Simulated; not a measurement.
**ZnCl2: further runs on the relaxed cell**

An exercise on one series of results from a longer session: the logs are not shown, and one member is left open.

The COD entry's cell or inner coordinates are ideal or old and differ from later refinements, so a difference from it is no clean test against experiment.

Computed with an electronic-structure code (DFT r2SCAN, scalar-relativistic, plane waves, PAW, unless a step's input says otherwise).

## The system as given

The structure is tetragonal, space group I-42d (No. 122). The conventional cell has a = 5.507 Å, b = 5.507 Å, c = 10.190 Å, α = 90.00°, β = 90.00°, γ = 90.00°. Around Zn (site symmetry -4) lie 4 Cl at 2.28 Å. Cl (site symmetry 2) is surrounded by 2 Zn at 2.28 Å.

Coordinates:

```
CELL_PARAMETERS angstrom
-2.75344 2.75344 5.09514
2.75344 -2.75344 5.09514
2.75344 2.75344 -5.09514
ATOMIC_POSITIONS crystal
Zn 0.00000 0.00000 0.00000
Zn 0.75000 0.25000 0.50000
Cl 0.37500 0.35909 0.48409
Cl 0.64091 0.12500 0.01591
Cl 0.87500 0.89091 0.51591
Cl 0.10909 0.62500 0.98409
```

It is the result of an earlier relaxation at this level (volume 25.75 Å³/atom; gap on the mesh: 4.73 eV).

The first run:

Input file input.yaml:

```yaml
crystal:
  lattice:
    - [-2.7256248921, 2.7256248921, 5.0436688148]
    - [2.7256248921, -2.7256248921, 5.0436688148]
    - [2.7256248921, 2.7256248921, -5.0436688148]
  atoms:
    - { symbol: Zn, position: [0.0, 0.0, 0.0] }
    - { symbol: Zn, position: [0.75, 0.25, 0.5] }
    - { symbol: Cl, position: [0.375, 0.3590875525, 0.4840875525] }
    - { symbol: Cl, position: [0.6409124475, 0.125, 0.0159124475] }
    - { symbol: Cl, position: [0.875, 0.8909124475, 0.5159124475] }
    - { symbol: Cl, position: [0.1090875525, 0.625, -0.0159124475] }
basis:
  ecutwfc: 500
kpoints:
  mp_grid: { grid: [6, 6, 6] }
hamiltonian:
  xc: r2scan
scf:
  occupations: { method: gaussian, width: 0.02 }
output:
  forces: true
  stress: true
  eigenvalues: true
relax:
  adjacent_minimum: "off"
  f_tol: 0.01
  max_steps: 30
  cell: { stress_tol: 0.1, fix: [volume] }
```

Among the steps run: Point at V/V0 = 0.97; The cell scaled to 1.03 of its volume; Point at V/V0 = 0.94; The cell scaled to 1.06 of its volume.

One table of the session follows, with a row left open; its other results are not shown here.

It belongs to the step «Equation of state». 

| volume (Å³/atom) | energy above the lowest point (meV/atom) | pressure (GPa) | gap on the mesh (eV) |
| --- | --- | --- | --- |
| 24.207 | 3.2 | 0.69 | 4.68 |
| 24.980 | ? | ? | ? |
| 25.752 | 0.0 | 0.01 | 4.73 |
| 26.525 | 0.6 | -0.25 | 4.75 |
| 27.297 | 1.9 | -0.38 | 4.78 |

Estimate the missing values for volume (Å³/atom) = 24.980.

Worked estimate for «energy above the lowest point (meV/atom)». A straight line through the neighbours (24.207, 3.2) and (25.752, 0.0) gives 3.2 + (0.0 − 3.2) × (24.980 − 24.207) / (25.752 − 24.207) = 1.6; a parabola fitted to 3 rows on both sides gives 0.9.

The run gave: energy above the lowest point (meV/atom): 0.8; pressure (GPa): 0.37; gap on the mesh (eV): 4.71. In «energy above the lowest point (meV/atom)» the line misses by +0.8 and the parabola by +0.1.

Wall times with 6 atoms in the input, where recorded: r2SCAN fixed-volume relaxation (4 runs), 2.2 to 4.3 min each; r2SCAN cell relaxation, 3.5 min. They ran on one thread (processor not recorded). The times give a sense of scale, and aren't a controlled comparison. The program was a development build.
